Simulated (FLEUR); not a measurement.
## CrB2 in FLEUR: convergence with Kmax

The system is CrB2.

```
CELL_PARAMETERS angstrom
2.97000 0.00000 0.00000
-1.48500 2.57210 0.00000
0.00000 0.00000 3.07000
ATOMIC_POSITIONS crystal
Cr 0.00000 0.00000 0.00000
B 0.66667 0.33333 0.50000
B 0.33333 0.66667 0.50000
```

```yaml
Program: FLEUR MaX-R8.1 (later development tree)
Task: convergence study
Functional: PBEsol
Potentials_or_basis: all-electron
Basis: FLAPW
Kmax: 2.6 1/bohr
k_mesh: 8 × 8 × 7
Occupations: fermi-dirac, width 0.05 eV
Spin: collinear spin, ferromagnetic start
Starting_moments: "[3.001, 0.0, 0.0] μB"
```

These are the settings of the first run; the series varies Kmax, with any setting tied to it.

Hardware: 1 thread of Arm Neoverse V2 (shared host).

Task: The values tried are 2.6, 3, 3.4, 3.8, 4.2, 4.6, 5, 5.5, loosest first. From which on does the largest site moment stay within 0.02 μB of the tightest run that finished?

Result: From 3.4 on.

```tsv
Kmax	energy less the tightest run, at zero smearing (meV/atom)	largest site moment (μB)	SCF cycles	CPU time (s)	peak memory (GiB)
2.6	705.65	1.20	38	190	0.08
3	256.78	1.06	38	150	0.09
3.4	75.32	1.08	38	160	0.09
3.8	21.99	1.07	40	190	0.09
4.2	6.71	1.08	38	250	0.09
4.6	1.98	1.08	37	230	0.09
5	0.55	1.08	37	320	0.09
5.5	0.00	1.08	36	370	0.09
```

Against the tightest run, the energy stays within 1 meV/atom from 5 on. The tightest run that finished is the yardstick and may itself not be fully converged.

Caveat, for the tightest run too: a cell with one magnetic atom can't hold antiferromagnetic order, which such compounds often take.
